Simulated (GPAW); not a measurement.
# TiSi (Cmmm) in GPAW: settings compared, part 2 of 2

GPAW 26.7.0. Earlier steps stand in the parts before.

### 5 Relaxation of cell and atoms, PBEsol+D3(BJ)+ATM

run.py

```python
from ase import Atoms
from ase.calculators.mixing import SumCalculator
from ase.filters import FrechetCellFilter
from ase.io import write
from ase.optimize import BFGS
from dftd3.ase import DFTD3
from gpaw import GPAW, PW, setup_paths

setup_paths.insert(0, '.')

atoms = Atoms(['Ti', 'Si'],
              cell=[[1.816178, -2.117624, 0.0],
                    [1.816178, 2.117624, 0.0],
                    [0.0, 0.0, 3.803934]],
              scaled_positions=[[0.5, 0.5, 0.0],
                                [0.0, 0.0, 0.5]],
              pbc=True)

calc = GPAW(mode=PW(600),
            xc='PBEsol',
            kpts={'size': (8, 8, 6), 'gamma': True},
            occupations={'name': 'fermi-dirac', 'width': 0.05},
            nbands=18,
            convergence={'density': 1e-05, 'forces': 0.0001},
            maxiter=150,
            txt='gpaw.txt')
atoms.calc = SumCalculator([calc, DFTD3(damping='d3bj', params_tweaks=dict(method='pbesol', atm=True))])
opt = BFGS(FrechetCellFilter(atoms), trajectory='relax.traj', logfile='-')
done = opt.run(fmax=0.02, steps=60)
calc.write('gs.gpw')
write('result.traj', atoms)
print('Converged:', done)
print('Cell:', atoms.cell.cellpar().round(4))
print('Volume:', round(atoms.get_volume(), 4))
print(atoms.get_scaled_positions().round(5))
```

Potentials or basis: PAW data sets generated in the run's folder for this functional, pw.

Command:

```bash
gpaw-setup -f PBEsol Si Ti
OMP_NUM_THREADS=1 python run.py
```

gpaw.txt:

```text
__  _  _
 | _ |_)|_||  |
 |__||  | ||/\| - 26.7.0

Input parameters:
  mode=PW(ecut=600.0),
  convergence={'density': 1e-05, 'forces': 0.0001},
  kpts=MonkhorstPack(size=(8, 8, 6), gamma=True),
  maxiter=150,
  nbands=18,
  occupations=Occupations(name='fermi-dirac', width=0.05),
  xc=XC(name='PBEsol')

Diagonalizing LCAO Hamiltonian
Converting LCAO to pw mode

       Si

           Ti

Atoms  # Å, Bohr magnetons
|   | symbol |        x |        y |        z |    initial magnetic moments |
|---|--------|----------|----------|----------|-----------------------------|
| 0 |     Ti | 1.816178 | 0.000000 | 0.000000 | ( 0.0000,  0.0000,  0.0000) |
| 1 |     Si | 0.000000 | 0.000000 | 1.901967 | ( 0.0000,  0.0000,  0.0000) |

Unit cell  # Å
| periodic |        x |         y |        z |  lengths |    angles |
|----------|----------|-----------|----------|----------|-----------|
|      yes | 1.816178 | -2.117624 | 0.000000 | 2.789773 | 90.000000 |
|      yes | 1.816178 |  2.117624 | 0.000000 | 2.789773 | 90.000000 |
|      yes | 0.000000 |  0.000000 | 3.803934 | 3.803934 | 98.763987 |

Number of symmetries: 8
Symmetry operations  # r_c * U_cc + t_c -> r_c
|   | kind |            matrix            |
|---|------|------------------------------|
| 0 |  E   |  1, 0, 0,  0, 1, 0,  0, 0, 1 |
| 1 |  σ   |  1, 0, 0,  0, 1, 0,  0, 0,-1 |
| 2 |  σ   |  0, 1, 0,  1, 0, 0,  0, 0, 1 |
| 3 |  C2  |  0, 1, 0,  1, 0, 0,  0, 0,-1 |
[... 915 lines left out ...]
       Si

           Ti

Atoms  # Å, Bohr magnetons
|   | symbol |        x |         y |        z |    initial magnetic moments |
|---|--------|----------|-----------|----------|-----------------------------|
| 0 |     Ti | 1.795950 | -0.000000 | 0.000000 | ( 0.0000,  0.0000,  0.0000) |
| 1 |     Si | 0.000000 | -0.000000 | 1.888158 | ( 0.0000,  0.0000,  0.0000) |

Unit cell  # Å
| periodic |         x |         y |         z |  lengths |    angles |
|----------|-----------|-----------|-----------|----------|-----------|
|      yes |  1.795950 | -2.022707 | -0.000000 | 2.704955 | 90.000000 |
|      yes |  1.795950 |  2.022707 | -0.000000 | 2.704955 | 90.000000 |
|      yes | -0.000000 | -0.000000 |  3.776317 | 3.776317 | 96.796607 |
[... 221 lines left out ...]
           Ti

Atoms  # Å, Bohr magnetons
|   | symbol |        x |         y |        z |    initial magnetic moments |
|---|--------|----------|-----------|----------|-----------------------------|
| 0 |     Ti | 1.799819 | -0.000000 | 0.000000 | ( 0.0000,  0.0000,  0.0000) |
| 1 |     Si | 0.000000 | -0.000000 | 1.895551 | ( 0.0000,  0.0000,  0.0000) |

Unit cell  # Å
| periodic |         x |         y |         z |  lengths |    angles |
|----------|-----------|-----------|-----------|----------|-----------|
|      yes |  1.799819 | -2.002561 |  0.000000 | 2.692508 | 90.000000 |
|      yes |  1.799819 |  2.002561 | -0.000000 | 2.692508 | 90.000000 |
|      yes | -0.000000 | -0.000000 |  3.791102 | 3.791102 | 96.104193 |
[... 203 lines left out ...]
Stress tensor  # eV/Ang^3
|         x |         y |         z |
|-----------|-----------|-----------|
| -0.031244 |  0.000000 |  0.000000 |
|  0.000000 | -0.030283 |  0.000000 |
|  0.000000 |  0.000000 | -0.031868 |

Forces  # eV/Ang
|        x |        y |       z |
|----------|----------|---------|
| -0.00000 |  0.00000 | 0.00000 |  # Ti   0
|  0.00000 | -0.00000 | 0.00000 |  # Si   1

Interpolating wave functions to new cell

       Si
[... 218 lines left out ...]
Stress tensor  # eV/Ang^3
|         x |         y |         z |
|-----------|-----------|-----------|
| -0.032771 | -0.000000 |  0.000000 |
| -0.000000 | -0.033434 |  0.000000 |
|  0.000000 |  0.000000 | -0.033393 |

Forces  # eV/Ang
|        x |       y |       z |
|----------|---------|---------|
| -0.00000 | 0.00000 | 0.00000 |  # Ti   0
|  0.00000 | 0.00000 | 0.00000 |  # Si   1

# Writing to gs.gpw (mode='')
```

Results:

| Property | Result |
| --- | --- |
| Free energy | -15.1448 eV |
| Relaxed volume | 13.63 Å³/atom |
| Relaxed cell | a = 2.688 Å, b = 2.688 Å, c = 3.793 Å, α = 90.00°, β = 90.00°, γ = 95.93° |
| Space group after relaxing (to 0.05 Å) | Cmmm (No. 65) |
| Energy gained by relaxing | 30.8 meV/atom |
| Ionic steps | 7 |
| Pressure after relaxing | -0.1 GPa |
| Band gap on the k mesh | none (metal or under the smearing width) |
| Dispersion energy per atom | -0.509 eV |

Stress tensor (GPa, compression positive):
```
-0.16  0.00  0.00
 0.00 -0.03  0.00
 0.00  0.00 -0.03
```

Step by step:
| step | energy change (eV) | largest force (eV/Å) | pressure (GPa) | volume (Å³) |
| --- | --- | --- | --- | --- |
| 1 | 0.0000 | 0.0000 | -8.74 | 29.26 |
| 2 | -0.0226 | 0.0000 | -6.62 | 28.76 |
| 3 | -0.0496 | 0.0000 | 0.77 | 27.30 |
| 4 | -0.0513 | 0.0000 | 0.39 | 27.35 |
| 5 | -0.0600 | 0.0000 | -0.72 | 27.44 |
| 6 | -0.0616 | 0.0000 | -0.38 | 27.33 |
| 7 | -0.0616 | 0.0000 | -0.08 | 27.26 |

Final structure:
```
Ti Si
1.0
     1.79987   -1.99653    0.00000
     1.79987    1.99653    0.00000
     0.00000    0.00000    3.79318
Ti Si
1 1
Direct
  0.50000 0.50000 0.00000
  0.00000 0.00000 0.50000
```

Caveat: the real-space grid changes only in steps as the cell moves; pairwise dispersion overbinds metals, which lowers pressure and volume.

### 6 Relaxation of cell and atoms, PBEsol+D4

Changes to run.py since step 5:

```diff
@@ -5,3 +5,3 @@
 from ase.optimize import BFGS
-from dftd3.ase import DFTD3
+from dftd4.ase import DFTD4
 from gpaw import GPAW, PW, setup_paths
@@ -26,3 +26,3 @@
             txt='gpaw.txt')
-atoms.calc = SumCalculator([calc, DFTD3(damping='d3bj', params_tweaks=dict(method='pbesol', atm=True))])
+atoms.calc = SumCalculator([calc, DFTD4(method='pbesol')])
 opt = BFGS(FrechetCellFilter(atoms), trajectory='relax.traj', logfile='-')
```

Potentials or basis: PAW data sets generated in the run's folder for this functional, pw.

Command:

```bash
gpaw-setup -f PBEsol Si Ti
OMP_NUM_THREADS=1 python run.py
```

gpaw.txt:

```text
__  _  _
 | _ |_)|_||  |
 |__||  | ||/\| - 26.7.0

Input parameters:
  mode=PW(ecut=600.0),
  convergence={'density': 1e-05, 'forces': 0.0001},
  kpts=MonkhorstPack(size=(8, 8, 6), gamma=True),
  maxiter=150,
  nbands=18,
  occupations=Occupations(name='fermi-dirac', width=0.05),
  xc=XC(name='PBEsol')

Diagonalizing LCAO Hamiltonian
Converting LCAO to pw mode

       Si

           Ti

Atoms  # Å, Bohr magnetons
|   | symbol |        x |        y |        z |    initial magnetic moments |
|---|--------|----------|----------|----------|-----------------------------|
| 0 |     Ti | 1.816178 | 0.000000 | 0.000000 | ( 0.0000,  0.0000,  0.0000) |
| 1 |     Si | 0.000000 | 0.000000 | 1.901967 | ( 0.0000,  0.0000,  0.0000) |

Unit cell  # Å
[... 474 lines left out ...]
|      yes |  1.792271 |  2.072155 | 0.000000 | 2.739719 | 90.000000 |
|      yes | -0.000000 | -0.000000 | 3.750619 | 3.750619 | 98.284897 |

Number of symmetries: 8
Symmetry operations  # r_c * U_cc + t_c -> r_c
|   | kind |            matrix            |
|---|------|------------------------------|
| 0 |  E   |  1, 0, 0,  0, 1, 0,  0, 0, 1 |
| 1 |  σ   |  1, 0, 0,  0, 1, 0,  0, 0,-1 |
| 2 |  σ   |  0, 1, 0,  1, 0, 0,  0, 0, 1 |
| 3 |  C2  |  0, 1, 0,  1, 0, 0,  0, 0,-1 |
| 4 |  σ   |  0,-1, 0, -1, 0, 0,  0, 0, 1 |
| 5 |  C2  |  0,-1, 0, -1, 0, 0,  0, 0,-1 |
| 6 |  C2  | -1, 0, 0,  0,-1, 0,  0, 0, 1 |
| 7 |  i   | -1, 0, 0,  0,-1, 0,  0, 0,-1 |
[... 370 lines left out ...]
SCF iterations
|iter     | |      energy | eigst |  dens |force |
|---------|-|-------------|-------|-------|------|
|iter:   1| |  -14.130220 | -2.70 |       |      |
|iter:   2| |  -14.130216 | -5.41 | -2.93 |      |
|iter:   3| |  -14.130179c| -5.53 | -2.97 |      |
|iter:   4| |  -14.130198c| -5.83 | -3.40 |      |
|iter:   5| |  -14.130184c| -6.68 | -3.66 |      |
|iter:   6| |  -14.130184c| -8.39c| -4.33 |      |
|iter:   7| |  -14.130184c| -8.54c| -4.96 |      |
|iter:   8| |  -14.130184c| -9.35c| -5.61c|      |
|iter:   9| |  -14.130184c|-10.04c| -6.22c|-26.89c|

Converged in 9 steps
Energy contributions relative to reference atoms: (reference = -31069.444358)

Energy contributions:
  Kinetic:          15.451319
  Coulomb:         -12.142292
  Zero:             -0.037726
  External:          0.000000
  Xc:              -17.396498
  Entropy:          -0.009973
  Spinorbit:         0.000000
  ----------------------------
  Free energy:     -14.135170
  Extrapolated:    -14.130184
[... 504 lines left out ...]
Forces  # eV/Ang
|        x |       y |       z |
|----------|---------|---------|
|  0.00000 | 0.00000 | 0.00000 |  # Ti   0
| -0.00000 | 0.00000 | 0.00000 |  # Si   1

# Writing to gs.gpw (mode='')
```

stdout:

```text
Step          Energy          fmax
BFGS:    0      -14.525281        0.684361
BFGS:    1      -14.536222        0.565698
BFGS:    2      -14.549395        0.169790
BFGS:    3      -14.550468        0.161209
BFGS:    4      -14.557566        0.029055
BFGS:    5      -14.557809        0.005065
Converged: True
Cell: [ 2.7133  2.7133  3.7983 90.     90.     96.2293]
Volume: 27.7969
[[0.5 0.5 0. ]
 [0.  0.  0.5]]
```

Results:

```yaml
Free_energy: -14.5618 eV
Relaxed_volume: 13.90 Å³/atom
Relaxed_cell: a = 2.713 Å, b = 2.713 Å, c = 3.798 Å, α = 90.00°, β = 90.00°, γ = 96.23°
Space_group_after_relaxing_to_0.05_Å: Cmmm (No. 65)
Energy_gained_by_relaxing: 16.3 meV/atom
Ionic_steps: 6
Pressure_after_relaxing: 0.0 GPa
Band_gap_on_the_k_mesh: none (metal or under the smearing width)
Dispersion_energy_per_atom: -0.210 eV
```

The path:
```csv
step,energy change (eV),largest force (eV/Å),pressure (GPa),volume (Å³)
1,0.0000,0.0000,-6.12,29.26
2,-0.0109,0.0000,-4.60,28.91
3,-0.0241,0.0000,0.49,27.86
4,-0.0252,0.0000,0.42,27.86
5,-0.0323,0.0000,0.19,27.77
6,-0.0325,0.0000,0.01,27.80
```

Final structure:
```xyz
2
Lattice="1.8115 -2.0200 0.0000 1.8115 2.0200 0.0000 0.0000 0.0000 3.7983" Properties=species:S:1:pos:R:3 pbc="T T T"
Ti    1.8115    0.0000    0.0000
Si    0.0000    0.0000    1.8991
```

Caveat: the real-space grid changes only in steps as the cell moves; pairwise dispersion overbinds metals, which lowers pressure and volume.

### 7 The runs side by side

```tsv
level	gap on the mesh (eV)	pressure (GPa)	relaxed volume (Å³/atom)
PBEsol	none	0.0	14.11
PBEsol+D3	none	-0.1	13.66
PBEsol+D3(BJ)	none	0.0	13.51
PBEsol+D3(BJ)+ATM	none	-0.1	13.63
PBEsol+D4	none	0.0	13.90
```

Alike in all rows: task relaxation of cell and atoms; potentials or basis PAW data sets generated in the run's folder for this functional, pw; no spin polarisation; cell relaxed; k mesh 8 × 8 × 6; cutoff (eV) 600; smearing fermi-dirac 0.05 eV.

Caveats: the real-space grid changes only in steps as the cell moves; pairwise dispersion overbinds metals, which lowers pressure and volume (some runs).

Absolute energies hang on the potentials; compare differences alone.
